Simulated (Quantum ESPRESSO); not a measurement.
# Cu3Pd (Pm-3m) in Quantum ESPRESSO: settings compared

Aim: see how the results for Cu3Pd move with the level of theory and the settings. Levels: PBEsol, LDA. Tasks: band structure, single point, equation of state.

Program: Quantum ESPRESSO 7.5. These are calculated values, not measurements. Logs are shortened: lines on timing, memory, paths and dates and some standing lists are left out, and cuts for length are marked.

### Step 1. The structure

It takes space group Pm-3m (No. 221, cubic). The conventional cell has a = 3.690 Å, b = 3.690 Å, c = 3.690 Å, α = 90.00°, β = 90.00°, γ = 90.00°. Around Pd (site symmetry m-3m) lie 12 Cu at 2.61 Å. Cu (site symmetry 4/mmm) has 4 Pd at 2.61 Å and 8 Cu at 2.61 Å as nearest neighbours.

### Step 2. Band structure, PBEsol

pw.in reads:

```
&CONTROL
  calculation = 'scf'
  prefix = 'pwscf'
  outdir = './tmp'
  pseudo_dir = './pseudo'
  tprnfor = .true.
  tstress = .true.
  disk_io = 'low'
/
&SYSTEM
  ibrav = 0
  nat = 4
  ntyp = 2
  ecutwfc = 56
  ecutrho = 448
  nbnd = 48
  occupations = 'smearing'
  smearing = 'fd'
  degauss = 0.00367493
/
&ELECTRONS
  conv_thr = 8d-10
  electron_maxstep = 120
  mixing_beta = 0.5
/
ATOMIC_SPECIES
Pd   106.4200 pd_pbesol_v1.4.uspp.F.UPF
Cu    63.5460 cu_pbesol_v1.2.uspp.F.UPF
CELL_PARAMETERS angstrom
   3.6900000000    0.0000000000    0.0000000000
   0.0000000000    3.6900000000    0.0000000000
   0.0000000000    0.0000000000    3.6900000000
ATOMIC_POSITIONS crystal
Pd     0.0000000000    0.0000000000    0.0000000000
Cu     0.5000000000    0.5000000000    0.0000000000
Cu     0.5000000000    0.0000000000    0.5000000000
Cu     0.0000000000    0.5000000000    0.5000000000
K_POINTS automatic
7 7 7 0 0 0
```

bands.in reads:

```
&CONTROL
  calculation = 'bands'
  prefix = 'pwscf'
  outdir = './tmp'
  pseudo_dir = './pseudo'
  disk_io = 'low'
  verbosity = 'high'
/
&SYSTEM
  ibrav = 0
  nat = 4
  ntyp = 2
  ecutwfc = 56
  ecutrho = 448
  nbnd = 48
  occupations = 'smearing'
  smearing = 'fd'
  degauss = 0.00367493
/
&ELECTRONS
  conv_thr = 1d-08
  electron_maxstep = 120
  mixing_beta = 0.5
  diago_full_acc = .true.
  startingwfc = 'random'
/
ATOMIC_SPECIES
Pd   106.4200 pd_pbesol_v1.4.uspp.F.UPF
Cu    63.5460 cu_pbesol_v1.2.uspp.F.UPF
CELL_PARAMETERS angstrom
   3.6900000000    0.0000000000    0.0000000000
   0.0000000000    3.6900000000    0.0000000000
   0.0000000000    0.0000000000    3.6900000000
ATOMIC_POSITIONS crystal
Pd     0.0000000000    0.0000000000    0.0000000000
Cu     0.5000000000    0.5000000000    0.0000000000
Cu     0.5000000000    0.0000000000    0.5000000000
Cu     0.0000000000    0.5000000000    0.5000000000
K_POINTS crystal
60
 0.0000000000  0.0000000000  0.0000000000 1
 0.0000000000  0.0714285714  0.0000000000 1
 0.0000000000  0.1428571429  0.0000000000 1
 0.0000000000  0.2142857143  0.0000000000 1
 0.0000000000  0.2857142857  0.0000000000 1
 0.0000000000  0.3571428571  0.0000000000 1
 0.0000000000  0.4285714286  0.0000000000 1
 0.0000000000  0.5000000000  0.0000000000 1
 0.0714285714  0.5000000000  0.0000000000 1
 0.1428571429  0.5000000000  0.0000000000 1
 0.2142857143  0.5000000000  0.0000000000 1
 0.2857142857  0.5000000000  0.0000000000 1
 0.3571428571  0.5000000000  0.0000000000 1
 0.4285714286  0.5000000000  0.0000000000 1
 0.5000000000  0.5000000000  0.0000000000 1
 0.4545454545  0.4545454545  0.0000000000 1
 0.4090909091  0.4090909091  0.0000000000 1
 0.3636363636  0.3636363636  0.0000000000 1
 0.3181818182  0.3181818182  0.0000000000 1
 0.2727272727  0.2727272727  0.0000000000 1
 0.2272727273  0.2272727273  0.0000000000 1
 0.1818181818  0.1818181818  0.0000000000 1
 0.1363636364  0.1363636364  0.0000000000 1
 0.0909090909  0.0909090909  0.0000000000 1
 0.0454545455  0.0454545455  0.0000000000 1
 0.0000000000  0.0000000000  0.0000000000 1
 0.0357142857  0.0357142857  0.0357142857 1
 0.0714285714  0.0714285714  0.0714285714 1
 0.1071428571  0.1071428571  0.1071428571 1
 0.1428571429  0.1428571429  0.1428571429 1
 0.1785714286  0.1785714286  0.1785714286 1
 0.2142857143  0.2142857143  0.2142857143 1
 0.2500000000  0.2500000000  0.2500000000 1
 0.2857142857  0.2857142857  0.2857142857 1
 0.3214285714  0.3214285714  0.3214285714 1
 0.3571428571  0.3571428571  0.3571428571 1
 0.3928571429  0.3928571429  0.3928571429 1
 0.4285714286  0.4285714286  0.4285714286 1
 0.4642857143  0.4642857143  0.4642857143 1
 0.5000000000  0.5000000000  0.5000000000 1
 0.4545454545  0.5000000000  0.4545454545 1
 0.4090909091  0.5000000000  0.4090909091 1
 0.3636363636  0.5000000000  0.3636363636 1
 0.3181818182  0.5000000000  0.3181818182 1
 0.2727272727  0.5000000000  0.2727272727 1
 0.2272727273  0.5000000000  0.2272727273 1
 0.1818181818  0.5000000000  0.1818181818 1
 0.1363636364  0.5000000000  0.1363636364 1
 0.0909090909  0.5000000000  0.0909090909 1
 0.0454545455  0.5000000000  0.0454545455 1
 0.0000000000  0.5000000000  0.0000000000 1
 0.5000000000  0.5000000000  0.0000000000 1
 0.5000000000  0.5000000000  0.0625000000 1
 0.5000000000  0.5000000000  0.1250000000 1
 0.5000000000  0.5000000000  0.1875000000 1
 0.5000000000  0.5000000000  0.2500000000 1
 0.5000000000  0.5000000000  0.3125000000 1
 0.5000000000  0.5000000000  0.3750000000 1
 0.5000000000  0.5000000000  0.4375000000 1
 0.5000000000  0.5000000000  0.5000000000 1
```

Potentials or basis: GBRV 1.5 PBEsol.

On the command line:

```bash
$ OMP_NUM_THREADS=1 mpirun -n 2 pw.x -nk 2 -in pw.in > pw.out
$ OMP_NUM_THREADS=1 mpirun -n 2 pw.x -nk 2 -in bands.in > bands.out
```

pw.out:

```text
This program is part of the open-source Quantum ESPRESSO suite
     for quantum simulation of materials; please cite
         "P. Giannozzi et al., J. Phys.:Condens. Matter 21 395502 (2009);
         "P. Giannozzi et al., J. Phys.:Condens. Matter 29 465901 (2017);
         "P. Giannozzi et al., J. Chem. Phys. 152 154105 (2020);
     in publications or presentations arising from this work. More details at

     Message from routine setup:
     using ibrav=0 with symmetry is DISCOURAGED, use correct ibrav instead

     K-points division:     npool     =       2
     Subspace diagonalization in iterative solution of the eigenvalue problem:
     a serial algorithm will be used

     G-vector sticks info
     --------------------
     sticks:   dense  smooth     PW     G-vecs:    dense   smooth      PW
     Sum        1741     869    253                54339    19213    3071

     Using Slab Decomposition

     bravais-lattice index     =            0
     lattice parameter (alat)  =       6.9731  a.u.
     unit-cell volume          =     339.0593 (a.u.)^3
     number of atoms/cell      =            4
     number of atomic types    =            2
     number of electrons       =        73.00
     number of Kohn-Sham states=           48
     kinetic-energy cutoff     =      56.0000  Ry
     charge density cutoff     =     448.0000  Ry
     scf convergence threshold =      8.0E-10
     mixing beta               =       0.5000
     number of iterations used =            8  plain     mixing
     Exchange-correlation= SLA  PW   PSX  PSC
                           (   1   4  10   8   0   0   0)

     celldm(1)=   6.973089  celldm(2)=   0.000000  celldm(3)=   0.000000
     celldm(4)=   0.000000  celldm(5)=   0.000000  celldm(6)=   0.000000

     crystal axes: (cart. coord. in units of alat)
               a(1) = (   1.000000   0.000000   0.000000 )
               a(2) = (   0.000000   1.000000   0.000000 )
               a(3) = (   0.000000   0.000000   1.000000 )

     reciprocal axes: (cart. coord. in units 2 pi/alat)
               b(1) = (  1.000000  0.000000  0.000000 )
               b(2) = (  0.000000  1.000000  0.000000 )
               b(3) = (  0.000000  0.000000  1.000000 )

     PseudoPot. # 1 for Pd read from file:
     pd_pbesol_v1.4.uspp.F.UPF
     Pseudo is Ultrasoft + core correction, Zval = 16.0
     Generated by new atomic code, or converted to UPF format
     Using radial grid of  887 points,  6 beta functions with:
                l(1) =   0
                l(2) =   0
                l(3) =   1
                l(4) =   1
                l(5) =   2
                l(6) =   2
     Q(r) pseudized with  8 coefficients,  rinner =    1.130   1.130   1.130
                                                       1.130   1.130

     PseudoPot. # 2 for Cu read from file:
     cu_pbesol_v1.2.uspp.F.UPF
     Pseudo is Ultrasoft + core correction, Zval = 19.0
     Generated by new atomic code, or converted to UPF format
     Using radial grid of  867 points,  6 beta functions with:
                l(1) =   0
                l(2) =   0
                l(3) =   1
                l(4) =   1
                l(5) =   2
                l(6) =   2
     Q(r) pseudized with  8 coefficients,  rinner =    1.150   1.150   1.150
                                                       1.150   1.150

     atomic species   valence    mass     pseudopotential
     Pd               16.00   106.42000     Pd( 1.00)
     Cu               19.00    63.54600     Cu( 1.00)

     48 Sym. Ops., with inversion, found

   Cartesian axes

     site n.     atom                  positions (alat units)
         1        Pd     tau(   1) = (   0.0000000   0.0000000   0.0000000  )
         2        Cu     tau(   2) = (   0.5000000   0.5000000   0.0000000  )
         3        Cu     tau(   3) = (   0.5000000   0.0000000   0.5000000  )
         4        Cu     tau(   4) = (   0.0000000   0.5000000   0.5000000  )

     number of k points=    20  Fermi-Dirac smearing, width (Ry)=  0.0037
[... 48 lines left out ...]
    15.7045  16.1336  16.1336  16.1336  18.5314  18.5314  18.5314  24.7948
    24.8125  24.8125  28.6522  28.6522  28.6522  30.7929  30.7929  30.7929

          k = 0.0000 0.0000 0.1429 (  2417 PWs)   bands (ev):

   -95.2940 -95.2844 -95.2839 -52.8733 -52.8733 -52.8722 -52.8187 -52.8187
   -52.8183 -52.8113 -52.8097 -52.8097 -33.3873 -33.3858 -33.3858   8.0640
    11.4701  11.4948  12.1977  12.2106  12.2106  12.3051  13.7745  13.9206
    13.9206  14.6803  14.7742  15.0853  15.0853  15.1607  15.3605  15.5693
    15.6310  15.7579  15.7579  16.1287  17.4198  19.2673  19.2673  24.7701
    24.8372  26.3775  28.1456  28.2792  28.2792  29.8073  30.4492  30.4492

          k = 0.0000 0.0000 0.2857 (  2413 PWs)   bands (ev):

   -95.2927 -95.2856 -95.2839 -52.8700 -52.8700 -52.8657 -52.8201 -52.8201
   -52.8185 -52.8180 -52.8115 -52.8115 -33.3906 -33.3859 -33.3859   8.7817
    11.5450  11.7926  12.3942  12.4613  12.4613  12.5276  13.5542  14.1088
    14.1088  14.3727  14.3727  14.4956  14.8265  14.9609  15.1017  15.2758
    15.2758  15.3607  15.4785  15.7755  16.1184  20.7726  20.7726  24.6573
    24.9565  26.6208  26.6208  27.3065  28.1541  29.6243  31.2348  31.2348

          k = 0.0000 0.0000 0.4286 (  2396 PWs)   bands (ev):

   -95.2913 -95.2871 -95.2839 -52.8671 -52.8671 -52.8588 -52.8252 -52.8219
   -52.8219 -52.8186 -52.8125 -52.8125 -33.3933 -33.3859 -33.3859   9.8676
    11.0073  12.0853  12.6369  12.8438  12.8438  12.8446  13.2919  13.6669
    13.6669  14.2961  14.3896  14.4122  14.4122  14.6776  14.8384  14.8384
    14.9267  15.1050  15.3610  15.3632  16.1109  22.5814  22.5814  24.5452
    24.5771  24.5771  25.1384  26.8161  27.0786  32.9147  32.9147  33.1404
[... 120 lines left out ...]
   -95.2891 -95.2871 -95.2860 -52.8930 -52.8453 -52.8429 -52.8411 -52.8396
   -52.8324 -52.8057 -52.8042 -52.8029 -33.3919 -33.3898 -33.3893  10.9482
    11.5995  11.8470  12.5848  13.0662  13.3879  13.4667  13.7438  13.7838
    13.8710  13.9464  14.0083  14.0451  14.1566  14.2503  14.2508  15.1914
    15.3191  15.3395  15.5684  15.6437  16.4672  18.6571  19.0188  21.8123
    22.0773  24.5322  26.3894  31.1377  31.7139  32.3317  34.0287  34.4926

          k = 0.2857 0.4286 0.4286 (  2391 PWs)   bands (ev):

   -95.2882 -95.2872 -95.2868 -52.8978 -52.8459 -52.8422 -52.8417 -52.8395
   -52.8340 -52.8036 -52.8036 -52.7992 -33.3916 -33.3915 -33.3893  11.2035
    11.5598  11.5672  12.4093  13.3528  13.6150  13.6415  13.8543  13.9328
    13.9794  14.0195  14.0828  14.0889  14.2522  14.3046  14.3143  15.1331
    15.2923  15.4944  15.6130  15.8298  16.7787  17.3106  18.0767  21.7490
    22.8206  22.9315  24.5502  32.2856  33.2643  34.0377  34.6636  35.6480

          k = 0.4286 0.4286 0.4286 (  2389 PWs)   bands (ev):

   -95.2878 -95.2872 -95.2872 -52.9037 -52.8461 -52.8459 -52.8459 -52.8344
   -52.8344 -52.7993 -52.7993 -52.7990 -33.3913 -33.3911 -33.3911  11.2155
    11.3334  11.3334  12.2901  13.6151  13.6151  13.7405  13.8580  13.8580
    13.8852  13.8852  13.9492  14.7414  14.8435  14.8435  15.2371  15.4781
    15.4817  15.4817  15.6613  15.6613  16.7166  16.9526  16.9526  21.5787
    21.5787  21.8832  22.8879  35.2801  35.2801  35.8091  35.9263  36.5866

     the Fermi energy is    16.5234 ev

!    total energy              =   -1409.20794526 Ry
     estimated scf accuracy    <          1.0E-10 Ry
     smearing contrib. (-TS)   =      -0.00085971 Ry
     internal energy E=F+TS    =   -1409.20708554 Ry

     The total energy is F=E-TS. E is the sum of the following terms:
     one-electron contribution =    -865.99098117 Ry
     hartree contribution      =     481.30947280 Ry
     xc contribution           =    -146.37790335 Ry
     ewald contribution        =    -878.14767383 Ry

     convergence has been achieved in  13 iterations

     negative rho (up, down):  7.335E-02 0.000E+00

     Forces acting on atoms (cartesian axes, Ry/au):

     atom    1 type  1   force =     0.00000000    0.00000000    0.00000000
     atom    2 type  2   force =     0.00000000    0.00000000    0.00000000
     atom    3 type  2   force =     0.00000000    0.00000000    0.00000000
     atom    4 type  2   force =     0.00000000    0.00000000    0.00000000

     Total force =     0.000000     Total SCF correction =     0.000000

     Computing stress (Cartesian axis) and pressure

     negative rho (up, down):  7.335E-02 0.000E+00
          total   stress  (Ry/bohr**3)                   (kbar)     P=      -44.90
  -0.00030523   0.00000000   0.00000000          -44.90        0.00        0.00
   0.00000000  -0.00030523   0.00000000            0.00      -44.90        0.00
   0.00000000   0.00000000  -0.00030523            0.00        0.00      -44.90

=------------------------------------------------------------------------------=
   JOB DONE.
=------------------------------------------------------------------------------=
```

Run time: 2.1 min. Hardware: 2 MPI ranks of AMD EPYC (Zen 3), shared host; peak memory 0.36 GiB.

Results:

* Free energy: -19173.2508 eV
* Pressure: -4.5 GPa
* Band gap on the k mesh: none (metal or under the smearing width)

Levels at the corners of the path, in eV from the Fermi level:
```csv
point,band 34,band 35,band 36,band 37,band 38,band 39
Γ,-0.39,-0.39,-0.39,2.01,2.01,2.01
X,-1.50,-1.18,-1.16,-0.41,6.96,6.96
M,-1.58,-1.58,0.03,0.03,1.10,1.22
Γ,-0.39,-0.39,-0.39,2.01,2.01,2.01
R,-0.87,-0.73,-0.73,-0.22,-0.22,-0.22
X,-1.50,-1.18,-1.16,-0.41,6.96,6.96
M,-1.58,-1.58,0.03,0.03,1.10,1.22
R,-0.87,-0.73,-0.73,-0.22,-0.22,-0.22
```

### Step 3. Single point, LDA, 11.81 Å³/atom

Changes to pw.in since step 2:

```diff
@@ -7,3 +7,3 @@
   tstress = .true.
-  disk_io = 'low'
+  disk_io = 'nowf'
 /
@@ -26,8 +26,8 @@
 ATOMIC_SPECIES
-Pd   106.4200 pd_pbesol_v1.4.uspp.F.UPF
-Cu    63.5460 cu_pbesol_v1.2.uspp.F.UPF
+Pd   106.4200 pd_lda_v1.4.uspp.F.UPF
+Cu    63.5460 cu_lda_v1.2.uspp.F.UPF
 CELL_PARAMETERS angstrom
-   3.6900000000    0.0000000000    0.0000000000
-   0.0000000000    3.6900000000    0.0000000000
-   0.0000000000    0.0000000000    3.6900000000
+   3.6146727412    0.0000000000    0.0000000000
+   0.0000000000    3.6146727412    0.0000000000
+   0.0000000000    0.0000000000    3.6146727412
 ATOMIC_POSITIONS crystal
```

Potentials or basis: GBRV 1.5 LDA.

On the command line:

```bash
$ OMP_NUM_THREADS=1 mpirun -n 2 pw.x -nk 2 -in pw.in > pw.out
```

Wall time 33 s (2 MPI ranks of AMD EPYC (Zen 3), shared host); peak memory 0.34 GiB.

The run converged. Its results:

```yaml
Free_energy: -19176.9452 eV
Pressure: 0.1 GPa
Band_gap_on_the_k_mesh: none (metal or under the smearing width)
```

### Step 4. Single point, LDA, 12.06 Å³/atom

Changes to pw.in since step 3:

```diff
@@ -29,5 +29,5 @@
 CELL_PARAMETERS angstrom
-   3.6146727412    0.0000000000    0.0000000000
-   0.0000000000    3.6146727412    0.0000000000
-   0.0000000000    0.0000000000    3.6146727412
+   3.6401290217    0.0000000000    0.0000000000
+   0.0000000000    3.6401290217    0.0000000000
+   0.0000000000    0.0000000000    3.6401290217
 ATOMIC_POSITIONS crystal
```

On the command line:

```bash
$ OMP_NUM_THREADS=1 mpirun -n 2 pw.x -nk 2 -in pw.in > pw.out
```

Wall time 40 s (2 MPI ranks of AMD EPYC (Zen 3), shared host); peak memory 0.34 GiB.

The run converged. Its results:

| Property | Result |
| --- | --- |
| Free energy | -19176.9359 eV |
| Pressure | -3.8 GPa |
| Band gap on the k mesh | none (metal or under the smearing width) |

### Step 5. Single point, LDA, 12.31 Å³/atom

Changes to pw.in since step 4:

```diff
@@ -29,5 +29,5 @@
 CELL_PARAMETERS angstrom
-   3.6401290217    0.0000000000    0.0000000000
-   0.0000000000    3.6401290217    0.0000000000
-   0.0000000000    0.0000000000    3.6401290217
+   3.6652341531    0.0000000000    0.0000000000
+   0.0000000000    3.6652341531    0.0000000000
+   0.0000000000    0.0000000000    3.6652341531
 ATOMIC_POSITIONS crystal
```

On the command line:

```bash
$ OMP_NUM_THREADS=1 mpirun -n 2 pw.x -nk 2 -in pw.in > pw.out
```

Wall time 39 s (2 MPI ranks of AMD EPYC (Zen 3), shared host); peak memory 0.34 GiB.

The run converged. Its results:

```yaml
Free_energy: -19176.9034 eV
Pressure: -7.3 GPa
Band_gap_on_the_k_mesh: none (metal or under the smearing width)
```

### Step 6. Single point, LDA, 12.56 Å³/atom

Changes to pw.in since step 5:

```diff
@@ -29,5 +29,5 @@
 CELL_PARAMETERS angstrom
-   3.6652341531    0.0000000000    0.0000000000
-   0.0000000000    3.6652341531    0.0000000000
-   0.0000000000    0.0000000000    3.6652341531
+   3.6900000000    0.0000000000    0.0000000000
+   0.0000000000    3.6900000000    0.0000000000
+   0.0000000000    0.0000000000    3.6900000000
 ATOMIC_POSITIONS crystal
```

Potentials or basis: GBRV 1.5 LDA.

On the command line:

```bash
$ OMP_NUM_THREADS=1 mpirun -n 2 pw.x -nk 2 -in pw.in > pw.out
```

Run time: 40 s. Hardware: 2 MPI ranks of AMD EPYC (Zen 3), shared host; peak memory 0.34 GiB.

Results (log left out):

```
Free energy            : -19176.8500 eV
Pressure               : -10.4 GPa
Band gap on the k mesh : none (metal or under the smearing width)
```

### Step 7. Single point, LDA, 12.81 Å³/atom

Changes to pw.in since step 6:

```diff
@@ -29,5 +29,5 @@
 CELL_PARAMETERS angstrom
-   3.6900000000    0.0000000000    0.0000000000
-   0.0000000000    3.6900000000    0.0000000000
-   0.0000000000    0.0000000000    3.6900000000
+   3.7144377983    0.0000000000    0.0000000000
+   0.0000000000    3.7144377983    0.0000000000
+   0.0000000000    0.0000000000    3.7144377983
 ATOMIC_POSITIONS crystal
```

On the command line:

```bash
$ OMP_NUM_THREADS=1 mpirun -n 2 pw.x -nk 2 -in pw.in > pw.out
```

Run time: 41 s. Hardware: 2 MPI ranks of AMD EPYC (Zen 3), shared host; peak memory 0.36 GiB.

It converged, with:

```yaml
Free_energy: -19176.7784 eV
Pressure: -13.1 GPa
Band_gap_on_the_k_mesh: none (metal or under the smearing width)
```

### Step 8. Single point, LDA, 13.06 Å³/atom

Changes to pw.in since step 7:

```diff
@@ -29,5 +29,5 @@
 CELL_PARAMETERS angstrom
-   3.7144377983    0.0000000000    0.0000000000
-   0.0000000000    3.7144377983    0.0000000000
-   0.0000000000    0.0000000000    3.7144377983
+   3.7385582001    0.0000000000    0.0000000000
+   0.0000000000    3.7385582001    0.0000000000
+   0.0000000000    0.0000000000    3.7385582001
 ATOMIC_POSITIONS crystal
```

On the command line:

```bash
$ OMP_NUM_THREADS=1 mpirun -n 2 pw.x -nk 2 -in pw.in > pw.out
```

It took 44 s on 2 MPI ranks of AMD EPYC (Zen 3), shared host; peak memory 0.36 GiB.

It converged, with:

```yaml
Free_energy: -19176.6908 eV
Pressure: -15.5 GPa
Band_gap_on_the_k_mesh: none (metal or under the smearing width)
```

### Step 9. Single point, LDA, 13.31 Å³/atom

Changes to pw.in since step 8:

```diff
@@ -29,5 +29,5 @@
 CELL_PARAMETERS angstrom
-   3.7385582001    0.0000000000    0.0000000000
-   0.0000000000    3.7385582001    0.0000000000
-   0.0000000000    0.0000000000    3.7385582001
+   3.7623713147    0.0000000000    0.0000000000
+   0.0000000000    3.7623713147    0.0000000000
+   0.0000000000    0.0000000000    3.7623713147
 ATOMIC_POSITIONS crystal
```

Potentials or basis: GBRV 1.5 LDA.

On the command line:

```bash
$ OMP_NUM_THREADS=1 mpirun -n 2 pw.x -nk 2 -in pw.in > pw.out
```

Run time: 46 s. Hardware: 2 MPI ranks of AMD EPYC (Zen 3), shared host; peak memory 0.36 GiB.

Results (log left out):

| Property | Result |
| --- | --- |
| Free energy | -19176.5893 eV |
| Pressure | -17.6 GPa |
| Band gap on the k mesh | none (metal or under the smearing width) |

### Step 10. Equation of state, LDA

Potentials or basis: GBRV 1.5 LDA.

No new run: the results of the series are fitted here.

What came out:

* Equilibrium volume: 11.84 Å³/atom (rough: see the caveat)
* Bulk modulus: 197 GPa (rough)

Energy against volume, from the lowest point:
| volume (Å³/atom) | energy (meV/atom) |
| --- | --- |
| 11.807 | 0.00 |
| 12.058 | 2.32 |
| 12.310 | 10.43 |
| 12.561 | 23.79 |
| 12.812 | 41.70 |
| 13.063 | 63.59 |
| 13.315 | 88.96 |

Caveat: the minimum lies near or beyond the end of the volumes run.
